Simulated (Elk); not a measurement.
# ZnS (Wurtzite-2H) (P6_3mc) in Elk: a series of runs

Aim: see how the results for ZnS (Wurtzite-2H) move with the level of theory and the settings. Levels: PBEsol, LDA, TB-mBJ. Tasks: band structure.

Everything below comes from runs of Elk 11.2.3 (patched build). Logs are shortened: lines on timing, memory, paths and dates and some standing lists are left out, and cuts for length are marked.

**Experimental background.**

A printed reference work, monograph reports, for a bulk crystal of ZnS at 4 K: band gap 3.911 eV (direct).

The runs below are set against these values where they give the same quantity.

## Step 1: The crystal as given

Symmetry: P6_3mc, No. 186, hexagonal system. The conventional cell has a = 3.811 Å, b = 3.811 Å, c = 6.234 Å, α = 90.00°, β = 90.00°, γ = 120.00°. Zn (site symmetry 3m) is surrounded by 4 S at 2.31 to 2.40 Å. S (site symmetry 3m) is surrounded by 4 Zn at 2.31 to 2.40 Å.

## Step 2: Band structure, PBEsol

Contents of elk.in:

```
tasks
  0
  21

xctype
  22

rgkmax
  8.0

gmaxvr
  14.0

lmaxapw
  10

lmaxo
  10

nrmtscf
  1.5

nempty
  8

epspot
  1e-06

epsengy
  1e-05

maxscl
  120

stype
  3

swidth
  0.001837466

tforce
  .true.

plot1d
  8 80
  0.0 0.0 0.0
  0.5 0.0 0.0
  0.3333333333 0.3333333333 0.0
  0.0 0.0 0.0
  0.0 0.0 0.5
  0.5 0.0 0.5
  0.3333333333 0.3333333333 0.5
  0.0 0.0 0.5

sppath
  './'

avec
  7.20174626095 0.00000000000 0.00000000000
  -3.60087313047 6.23689521355 0.00000000000
  0.00000000000 0.00000000000 11.78055266092

atoms
  2
  'Zn.in'
  2
  0.6666666667 0.3333333333 0.5000000000   0.000 0.000 0.000
  0.3333333333 0.6666666667 0.0000000000   0.000 0.000 0.000
  'S.in'
  2
  0.6666666667 0.3333333333 0.8850000000   0.000 0.000 0.000
  0.3333333333 0.6666666667 0.3850000000   0.000 0.000 0.000

ngridk
  8 8 5
```

Contents of Zn.in:

```
 'Zn'                                       : spsymb
 'zinc'                                     : spname
  -30.0000                                  : spzn
   119233.3130                              : spmass
  0.365148E-06    2.1300    37.9880    500    : rminsp, rmt, rmaxsp, nrmt
  10                                        : nstsp
   1   0   1   2.00000  T                   : nsp, lsp, ksp, occsp, spcore
   2   0   1   2.00000  T
   2   1   1   2.00000  T
   2   1   2   4.00000  T
   3   0   1   2.00000  T
   3   1   1   2.00000  F
   3   1   2   4.00000  F
   3   2   2   4.00000  F
   3   2   3   6.00000  F
   4   0   1   2.00000  F
   1                                        : apword
    0.1500   0  F                           : apwe0, apwdm, apwve
   0                                        : nlx
   5                                        : nlorb
   0   2                                    : lorbl, lorbord
    0.1500   0  F                           : lorbe0, lorbdm, lorbve
    0.1500   1  F
   1   2                                    : lorbl, lorbord
    0.1500   0  F                           : lorbe0, lorbdm, lorbve
    0.1500   1  F
   2   2                                    : lorbl, lorbord
    0.1500   0  F                           : lorbe0, lorbdm, lorbve
    0.1500   1  F
   1   2                                    : lorbl, lorbord
    0.1500   0  F                           : lorbe0, lorbdm, lorbve
   -3.0221   0  T
   2   2                                    : lorbl, lorbord
    0.1500   0  F                           : lorbe0, lorbdm, lorbve
   -0.3778   0  T
```

Contents of S.in:

```
 'S'                                        : spsymb
 'sulphur'                                  : spname
  -16.0000                                  : spzn
   58450.91931                              : spmass
  0.500000E-06    1.9500    35.5775    400    : rminsp, rmt, rmaxsp, nrmt
   7                                        : nstsp
   1   0   1   2.00000  T                   : nsp, lsp, ksp, occsp, spcore
   2   0   1   2.00000  T
   2   1   1   2.00000  T
   2   1   2   4.00000  T
   3   0   1   2.00000  F
   3   1   1   2.00000  F
   3   1   2   2.00000  F
   1                                        : apword
    0.1500   0  F                           : apwe0, apwdm, apwve
   0                                        : nlx
  4    : nlorb
   0   2                                    : lorbl, lorbord
    0.1500   0  F                           : lorbe0, lorbdm, lorbve
    0.1500   1  F
   1   2                                    : lorbl, lorbord
    0.1500   0  F                           : lorbe0, lorbdm, lorbve
    0.1500   1  F
   0   2                                    : lorbl, lorbord
    0.1500   0  F                           : lorbe0, lorbdm, lorbve
   -0.6346   0  T
   2   2
    0.3000   0  F
    0.3000   1  F
```

Potentials or basis: APW+lo.

Launch:

```sh
OMP_NUM_THREADS=8 elk
```

INFO.OUT:

```text
┌─────────────────────────┐
│ Elk code version 11.2.3 │
└─────────────────────────┘

All units are atomic (Hartree, Bohr, etc.)

┌─────────────────────────────────────────────────┐
│ Ground-state run starting from atomic densities │
└─────────────────────────────────────────────────┘

Lattice vectors :
   7.201746261       0.000000000       0.000000000
  -3.600873130       6.236895214       0.000000000
   0.000000000       0.000000000       11.78055266

Reciprocal lattice vectors :
  0.8724530245      0.5037109886      -0.000000000
   0.000000000       1.007421977       0.000000000
   0.000000000      -0.000000000      0.5333523382

Unit cell volume      :    529.1416269
Brillouin zone volume :   0.4687784911

Muffin-tin inner radius fraction :   0.1000000000E-01

Nuclei treated as point charges

Species : 1 (Zn)
 parameters loaded from : Zn.in
 name : zinc
 nuclear charge    :   -30.00000000
 electronic charge :    30.00000000
 atomic mass :    119233.3130
 muffin-tin radius :    2.130000000
 number of radial points in muffin-tin :    749
 inner part over the whole radius :   0.9893677042E-02
 number on inner part of muffin-tin    :    533
 approximate nuclear radius :   0.7484757725E-04
 number of mesh points to nuclear radius :    269
 atomic positions (lattice), magnetic fields (Cartesian) :
  1 :   0.00000000  0.00000000  0.00000000    0.00000000  0.00000000  0.00000000
  2 :   0.66666667  0.33333333  0.50000000    0.00000000  0.00000000  0.00000000

Species : 2 (S)
 parameters loaded from : S.in
 name : sulphur
 nuclear charge    :   -16.00000000
 electronic charge :    16.00000000
 atomic mass :    58450.91931
 muffin-tin radius :    1.950000000
 number of radial points in muffin-tin :    597
 inner part over the whole radius :   0.9778921486E-02
 number on inner part of muffin-tin    :    420
 approximate nuclear radius :   0.6195814986E-04
 number of mesh points to nuclear radius :    201
 atomic positions (lattice), magnetic fields (Cartesian) :
  1 :   0.00000000  0.00000000  0.38500000    0.00000000  0.00000000  0.00000000
  2 :   0.66666667  0.33333333  0.88500000    0.00000000  0.00000000  0.00000000

Total number of atoms per unit cell :    4
Total muffin-tin volume :    143.0762725
 ratio of muffin-tin to unit cell volume :   0.2703931522

Spin treatment :
 spin-unpolarised

Number of Bravais lattice symmetries :   24
Number of crystal symmetries         :   12
Crystal has no inversion symmetry
Complex Hermitian eigensolver will be used

k-point grid :      8     8     5
k-point offset :    0.000000000       0.000000000       0.000000000
k-point set is reduced with full crystal symmetry group
Total number of k-points :       50

Muffin-tin radius times maximum |G+k| :    8.000000000
 using average radius
Maximum |G+k| for APW functions       :    3.921568627
Maximum (1/2)|G+k|²                   :    7.689350250
Maximum |G| for potential and density :    14.00000000
Constant for pseudocharge density :    7
 order of it for each species :   14  14
 order of it for pair densities of each species (exact exchange by exxq0 0: 18) :   14  12
Radial integration step length :    1

G-vector grid sizes :     35    35    54
Number of G-vectors :    24527

Maximum angular momentum used for
 APW functions            :   10
 outer part of muffin-tin :   10
 inner part of muffin-tin :    2

Total nuclear charge    :   -92.00000000
Total core charge       :    44.00000000
Total valence charge    :    48.00000000
Total excess charge     :    0.000000000
Total electronic charge :    92.00000000

Effective Wigner radius, rₛ :    1.111471925

Number of empty states         :     32
Total number of valence states :     57
Total number of core states    :     44

Third-order local-orbitals added for an l without core states : T
Total number of local-orbitals :     74

Exchange-correlation functional :     22     0     0
 PBEsol, Phys. Rev. Lett. 100, 136406 (2008)
 gradient requirement :    1
 generalised gradient approximation (GGA)

Smearing type :    3
[... 16 lines left out ...]

Energies :
 Fermi                       :     0.73732086188131E-01
 sum of occupied eigenvalues :     -2509.6487246771
 electron kinetic            :      4451.2058886173
 core electron kinetic       :      4001.6039414713
 Coulomb                     :     -8648.3220649777
 Coulomb potential           :     -6712.9081271953
 nuclear-nuclear             :     -594.69344135868
 electron-nuclear            :     -9406.4843373851
 Madelung                    :     -5291.8680013800
 xc potential                :     -247.94648609903
 exchange                    :     -185.49063364988
 correlation                 :     -4.7601844162523
 electron entropic           :    -0.39571166347602E-11
 total energy                :     -4387.3669944266

Density of states at Fermi energy :   0.5490577445E-07
 (states/Hartree/unit cell)

Estimated indirect band gap :   0.8827002695E-01
[... 51 lines left out ...]
 interstitial                :    7.598884377
 muffin-tins (core leakage)
  species : 1 (Zn)
   atom 1                    :    28.25041342     (  0.4250854460E-03)
   atom 2                    :    28.25041342     (  0.4250854460E-03)
  species : 2 (S)
   atom 1                    :    13.95014439     (  0.3742112968E-03)
   atom 2                    :    13.95014439     (  0.3742112968E-03)
 total in muffin-tins        :    84.40111562
 total calculated charge     :    91.99840610
 total charge                :    92.00000000
 error                       :   0.1593899191E-02

RMS change in Kohn-Sham potential (target) :   0.2547600188     (  0.1000000000E-05)
Absolute change in total energy (target)   :   0.1885627385     (  0.1000000000E-04)

[... 13 loops left out; their totals and residuals stand in TOTENERGY.OUT and RMSDVS.OUT ...]

┌──────────────────┐
│ Loop number : 16 │
└──────────────────┘

Energies :
 Fermi                       :     0.17213087081952
 sum of occupied eigenvalues :     -2503.7448310220
 electron kinetic            :      4455.2534137681
 core electron kinetic       :      4001.4203808720
 Coulomb                     :     -8651.4212901277
 Coulomb potential           :     -6709.4772577992
 nuclear-nuclear             :     -594.69344135868
 electron-nuclear            :     -9416.0644140654
 Madelung                    :     -5296.6826612281
 xc potential                :     -249.52098699084
 exchange                    :     -185.74435566188
 correlation                 :     -4.7677265891513
 electron entropic           :    -0.40040059741436E-11
 total energy                :     -4386.6799586106

Density of states at Fermi energy :   0.5571265593E-07
 (states/Hartree/unit cell)

Estimated indirect band gap :   0.7741465394E-01
 from k-point 1 to k-point 1
Estimated direct band gap   :   0.7741465394E-01
 at k-point 1

Charges :
 core                        :    44.00000000
 valence                     :    48.00000000
 interstitial                :    7.673237500
 muffin-tins (core leakage)
  species : 1 (Zn)
   atom 1                    :    28.41076876     (  0.4069089869E-03)
   atom 2                    :    28.41076876     (  0.4069089869E-03)
  species : 2 (S)
   atom 1                    :    13.75261249     (  0.3728307010E-03)
   atom 2                    :    13.75261249     (  0.3728307010E-03)
 total in muffin-tins        :    84.32676250
 total calculated charge     :    91.99844516
 total charge                :    92.00000000
 error                       :   0.1554840459E-02

RMS change in Kohn-Sham potential (target) :   0.8555626688E-08 (  0.1000000000E-05)
Absolute change in total energy (target)   :   0.5530702765E-05 (  0.1000000000E-04)

Convergence targets achieved

┌──────────────────┐
│ Loop number : 17 │
└──────────────────┘

Energies :
 Fermi                       :     0.17213086866238
 sum of occupied eigenvalues :     -2503.7448312910
 electron kinetic            :      4455.2534138322
 core electron kinetic       :      4001.4203807652
 Coulomb                     :     -8651.4212902705
 Coulomb potential           :     -6709.4772576190
 nuclear-nuclear             :     -594.69344135868
 electron-nuclear            :     -9416.0644145295
 Madelung                    :     -5296.6826614610
 xc potential                :     -249.52098750415
 exchange                    :     -185.74435567652
 correlation                 :     -4.7677265895564
 electron entropic           :    -0.40040060054866E-11
 total energy                :     -4386.6799587044

Density of states at Fermi energy :   0.5571265675E-07
 (states/Hartree/unit cell)

Estimated indirect band gap :   0.7741465212E-01
 from k-point 1 to k-point 1
Estimated direct band gap   :   0.7741465212E-01
 at k-point 1

Charges :
 core                        :    44.00000000
 valence                     :    48.00000000
 interstitial                :    7.673237490
 muffin-tins (core leakage)
  species : 1 (Zn)
   atom 1                    :    28.41076877     (  0.4069089862E-03)
   atom 2                    :    28.41076877     (  0.4069089862E-03)
  species : 2 (S)
   atom 1                    :    13.75261249     (  0.3728306992E-03)
   atom 2                    :    13.75261249     (  0.3728306992E-03)
 total in muffin-tins        :    84.32676251
 total calculated charge     :    91.99844516
 total charge                :    92.00000000
 error                       :   0.1554840454E-02

┌──────────────────────────────┐
│ Self-consistent loop stopped │
└──────────────────────────────┘

Warning : core states of species 1 leak from the muffin-tin :   0.4069089862E-03

Warning : core states of species 2 leak from the muffin-tin :   0.3728306992E-03

Wrote STATE.OUT

Warning : forces can be off the total's slope at a low rgkmax or by a GGA

Forces :
 species :    1 (Zn)
  atom :    1
   Hellmann-Feynman          :     0.00000000   -0.00000000   -0.04249415
   IBS                       :    -0.00000000    0.00000000    0.04850455
   total force               :     0.00000000    0.00000000    0.00601040
   total magnitude           :     0.00601040
  atom :    2
   Hellmann-Feynman          :     0.00000000    0.00000000   -0.04249415
   IBS                       :     0.00000000   -0.00000000    0.04850455
   total force               :     0.00000000   -0.00000000    0.00601040
   total magnitude           :     0.00601040
 species :    2 (S)
  atom :    1
   Hellmann-Feynman          :     0.00000000    0.00000000   -0.03222668
   IBS                       :    -0.00000000   -0.00000000    0.02621627
   total force               :    -0.00000000   -0.00000000   -0.00601040
   total magnitude           :     0.00601040
  atom :    2
   Hellmann-Feynman          :     0.00000000   -0.00000000   -0.03222668
   IBS                       :     0.00000000    0.00000000    0.02621627
   total force               :     0.00000000   -0.00000000   -0.00601040
   total magnitude           :     0.00601040
```

It took 59 s on 8 threads of Arm Neoverse V2, shared host; peak memory 0.5 GiB.

What came out:

```
Free energy             : -119367.6427 eV
Largest force           : 0.309 eV/Å
Band gap on the k mesh  : 2.11 eV, direct
Band gap along the path : 2.11 eV, direct
```

Forces in eV/Å, atoms in the order of the input:
```
Zn   0.000  0.000  0.309
Zn   0.000  0.000  0.309
S    0.000  0.000 -0.309
S    0.000  0.000 -0.309
```

Levels at the corners of the path, in eV from the valence-band top:
| point | band 22 | band 23 | band 24 | band 25 | band 26 | band 27 |
| --- | --- | --- | --- | --- | --- | --- |
| Γ | -0.01 | -0.01 | 0.00 | 2.11 | 2.87 | 6.17 |
| M | -2.28 | -1.59 | -0.99 | 3.48 | 4.16 | 5.04 |
| K | -2.25 | -2.25 | -2.25 | 4.30 | 5.86 | 5.86 |
| Γ | -0.01 | -0.01 | 0.00 | 2.11 | 2.87 | 6.17 |
| A | -0.46 | -0.46 | -0.46 | 3.39 | 3.39 | 6.61 |
| L | -1.68 | -1.55 | -1.55 | 3.48 | 3.48 | 5.02 |
| H | -3.16 | -1.27 | -1.27 | 4.42 | 4.42 | 6.32 |
| A | -0.46 | -0.46 | -0.46 | 3.39 | 3.39 | 6.61 |

Caveat: forces at this basis size can be off by some per cent; some core charge leaks from the spheres.

## Step 3: Band structure, LDA

elk.in, as its differences from that of step 2:

```diff
@@ -5,3 +5,3 @@
 xctype
-  22
+  3
```

Zn.in is that of step 2.

S.in is that of step 2.

Potentials or basis: APW+lo.

Launch:

```sh
OMP_NUM_THREADS=8 elk
```

Run time: 57 s. Hardware: 8 threads of Arm Neoverse V2, shared host; peak memory 0.48 GiB.

It converged, with:

```
Free energy             : -119267.9124 eV
Largest force           : 0.298 eV/Å
Band gap on the k mesh  : 1.99 eV, direct
Band gap along the path : 1.99 eV, direct
```

Forces on the atoms (eV/Å):
```
Zn   0.000  0.000  0.298
Zn   0.000  0.000  0.298
S    0.000  0.000 -0.298
S    0.000  0.000 -0.298
```

Levels at the corners of the path, in eV from the valence-band top:
```tsv
point	band 20	band 21	band 22	band 23	band 24	band 25	band 26	band 27	band 28	band 29
Γ	-0.88	-0.88	-0.02	-0.02	0.00	1.99	2.77	6.12	6.12	6.43
M	-4.30	-3.21	-2.28	-1.60	-1.00	3.40	4.07	4.99	6.97	7.23
K	-4.45	-3.95	-2.26	-2.25	-2.25	4.25	5.78	5.78	7.65	7.76
Γ	-0.88	-0.88	-0.02	-0.02	0.00	1.99	2.77	6.12	6.12	6.43
A	-2.84	-0.47	-0.47	-0.47	-0.47	3.29	3.29	6.56	6.56	6.56
L	-5.00	-1.69	-1.69	-1.55	-1.55	3.39	3.39	4.97	4.97	8.82
H	-4.87	-3.18	-3.18	-1.27	-1.27	4.35	4.35	6.26	6.26	7.15
A	-2.84	-0.47	-0.47	-0.47	-0.47	3.29	3.29	6.56	6.56	6.56
```

Caveat: some core charge leaks from the spheres.

## Step 4: Band structure, TB-mBJ

elk.in, as its differences from that of step 3:

```diff
@@ -5,3 +5,3 @@
 xctype
-  3
+  100 208 12
 
@@ -25,5 +25,2 @@
 
-epspot
-  1e-06
-
 epsengy
@@ -40,3 +37,9 @@
 
-tforce
+mixtype
+  1
+
+beta0
+  0.15
+
+metagga
   .true.
```

Zn.in is that of step 3.

S.in is that of step 3.

Launch:

```sh
OMP_NUM_THREADS=8 elk
```

It took 5.4 min on 8 threads of Arm Neoverse V2, shared host; peak memory 1.2 GiB.

The run converged. Its results:

```yaml
Band_gap_on_the_k_mesh: 3.90 eV, direct
Band_gap_along_the_path: 3.90 eV, direct
```

Levels at the corners of the path, in eV from the valence-band top:
| point | band 22 | band 23 | band 24 | band 25 | band 26 | band 27 |
| --- | --- | --- | --- | --- | --- | --- |
| Γ | -0.01 | 0.00 | 0.00 | 3.90 | 4.39 | 7.25 |
| M | -2.03 | -1.36 | -0.87 | 4.73 | 5.51 | 6.02 |
| K | -1.97 | -1.97 | -1.97 | 5.40 | 7.06 | 7.06 |
| Γ | -0.01 | 0.00 | 0.00 | 3.90 | 4.39 | 7.25 |
| A | -0.39 | -0.39 | -0.39 | 4.94 | 4.94 | 7.58 |
| L | -1.48 | -1.37 | -1.37 | 4.82 | 4.82 | 6.08 |
| H | -2.77 | -1.14 | -1.14 | 5.68 | 5.68 | 7.34 |
| A | -0.39 | -0.39 | -0.39 | 4.94 | 4.94 | 7.58 |

Caveat: this is a model potential without an energy functional, so only levels have meaning; some core charge leaks from the spheres.

## Step 5: Summary

| level | epspot | tforce | mixtype | beta0 | metagga | gap on the mesh (eV) | largest force (eV/Å) |
| --- | --- | --- | --- | --- | --- | --- | --- |
| PBEsol | 1e-06 | yes | - | - | - | 2.11 | 0.31 |
| LDA | 1e-06 | yes | - | - | - | 1.99 | 0.30 |
| TB-mBJ | - | - | 1 | 0.15 | yes | 3.90 | - |

Alike in all rows: task band structure; potentials or basis APW+lo; no spin polarisation; cell as given; k mesh 8 × 8 × 5; smearing fermi-dirac 0.05 eV; rgkmax 8.

On the cell as given the gap runs from 1.99 eV (LDA) to 3.90 eV (TB-mBJ).

Caveats: some core charge leaks from the spheres; forces at this basis size can be off by some per cent (some runs); this is a model potential without an energy functional, so only levels have meaning (some runs).

Compare energies only between runs with the same functional and basis.

## Step 6: How close it comes

Step 2. Against the measured gap of ZnS, 3.911 eV (direct; 4 K; a printed reference work, monograph), the calculated 2.11 eV is off by -1.80 eV. The value is that of PBEsol, without temperature or zero-point motion. Semilocal functionals fall short of measured gaps as a rule.

Step 3. A measured gap of ZnS is 3.911 eV (direct; 4 K; a printed reference work, monograph); the calculated 1.99 eV misses it by -1.92 eV. The value is that of LDA, without temperature or zero-point motion. Semilocal functionals fall short of measured gaps as a rule.

Step 4. Measured gap of ZnS: 3.911 eV (direct; 4 K; a printed reference work, monograph). This calculation gives 3.90 eV (-0.01 eV). The value is that of TB-mBJ, without temperature or zero-point motion.
